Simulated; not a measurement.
**Point defect: Ti on a Rb site in RbCl**

The calculation used an electronic-structure code, DFT PBEsol, scalar-relativistic, plane waves, PAW. Run with 420 eV cutoff, 2×2×2 k-mesh, shifted by half a step, Gaussian smearing of 0.01 eV, collinear spin.

Host crystal, relaxed:

```yaml
crystal:
  lattice:
    - [0.00000, 3.27015, 3.27015]
    - [3.27015, 0.00000, 3.27015]
    - [3.27015, 3.27015, 0.00000]
  atoms:
    - { symbol: Rb, position: [0.00000, 0.00000, 0.00000] }
    - { symbol: Cl, position: [0.50000, 0.50000, 0.50000] }
```

Supercell of 32 atoms, rows in host cell vectors: 1 -3 1; -3 1 1; 1 1 -3. Atoms relax at the host's cell, keeping the symmetry that the supercell leaves at the site. The cell is small, so energies carry finite-size errors of tenths of an eV. The host's Kohn–Sham gap is 4.90 eV. Atoms are taken from and returned to the elements' standard states. Charged cells are corrected for image charges with the computed static dielectric tensor (mean 5.4) and aligned with the host's potential at far atoms (alignment terms reach 0.22 eV; the program doubts the alignment in some charges, where it is up to 0.22 eV). No band-filling term is added, and the Fermi level counts from the host's valence band top.

Defect: Ti on a Rb site set at (0.000, 0.000, 0.000) of the host cell. In charges +1, 0, -1 some atom moved by up to 0.7 Å, so the relaxed defect can differ in kind from the start. Before relaxation its nearest neighbours are 6 Cl at 3.27 Å.

| charge | E_f at the valence band top (eV) | over the neutral state (eV) | moment (μB) | largest move (Å) | atoms near the site |
| --- | --- | --- | --- | --- | --- |
| +1 | -0.22 | -4.70 | 2.00 | 0.69 | 6 Cl at 2.58 Å |
| 0 | 4.48 | 0.00 | 3.00 | 0.60 | 6 Cl at 2.67 Å |
| -1 | 9.90 | 5.41 | 2.63 | 0.62 | 6 Cl at 2.65 Å |

Among the charges computed the stable one is +1 at the valence band top, changing to 0 at 4.70 eV. In charge -1 the extra carrier would gain by moving to a band edge of the host, so it isn't bound in the gap. In charge +1, 0, -1 the cell has partly filled bands: a level of the defect may be part filled, the carrier may sit in the host's bands, or levels may cross between the k points, so transitions that involve it are doubtful. Fractional moments come from partly filled bands of the small cell.

Time and hardware: 7 of the runs behind this took 0.98 s to 2.1 min of wall time each (median 7.5 s), on 4 threads of Arm Neoverse V2 or Intel Xeon 6975P-C (Granite Rapids), where recorded. Among them: PBEsol single point, 7.5 s; PBEsol relaxation (3 runs), 63 s to 2.1 min each. Launch command of the longest: `dft run input.yaml --threads 4 --pin off --max-ram 6144MiB --backend cpu --events-out ev --progress --plain --runs-dir out`. Each time covers all that its run computed. Some machines were shared, so the times are rough. The program was a development build.
